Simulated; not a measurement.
The calculation used an electronic-structure code, DFT PBE, scalar-relativistic, plane waves, PAW. All cells share a 420 eV cutoff and Γ-centred k meshes spaced at most about 0.3 Å⁻¹ (2π included). No spin polarisation.

Temperature and zero-point effects are left out.

Two forms of SnO were relaxed alike.

A.

Space group P4/nmm:1 (No. 129). a = 3.868 Å, b = 3.868 Å, c = 5.070 Å, α = 90.00°, β = 90.00°, γ = 90.00°
```
atom  site  symmetry       x       y       z
  Sn    2c       4mm  0.0000  0.5000  0.2287
   O    2a      -4m2  0.0000  0.0000  0.0000
```

B.

Space group P6_3mc (No. 186). a = 3.360 Å, b = 3.360 Å, c = 9.216 Å, α = 90.00°, β = 90.00°, γ = 120.00°
```csv
atom,site,symmetry,x,y,z
Sn,2b,3m.,0.3333,0.6667,0.3801
O,2b,3m.,0.3333,0.6667,0.9930
```

Question: Which is lower in energy, and by how much?

Answer: A is lower, by 0.31 eV/atom. A has the litharge type, space group P4/nmm (No. 129), 19.0 Å³/atom and a gap of 0.50 eV on its mesh; B has space group P6_3mc (No. 186), 22.5 Å³/atom and a gap of 1.49 eV. Counting O atoms around Sn (those within 1.25 times the shortest such distance or 1.15 times the sum of covalent radii, 1.27 where that leaves under three), A has Sn 4 and B has Sn 3. Origin: A, reached from a cell as deposited in COD, among other starts; B, invented. Shaken at random and relaxed again, A came back. Checks on A: phonons real on a 2×2×1 q mesh, imaginary between its points (to 49i cm⁻¹, which can come from the interpolation).

Weakly bound directions are ill-defined at this level, which has no dispersion term (P4/nmm, P6_3mc), and this can change margins and order among such cells. Kohn–Sham gaps at this level usually fall short of measured ones. Cells without such a test can be saddle points.
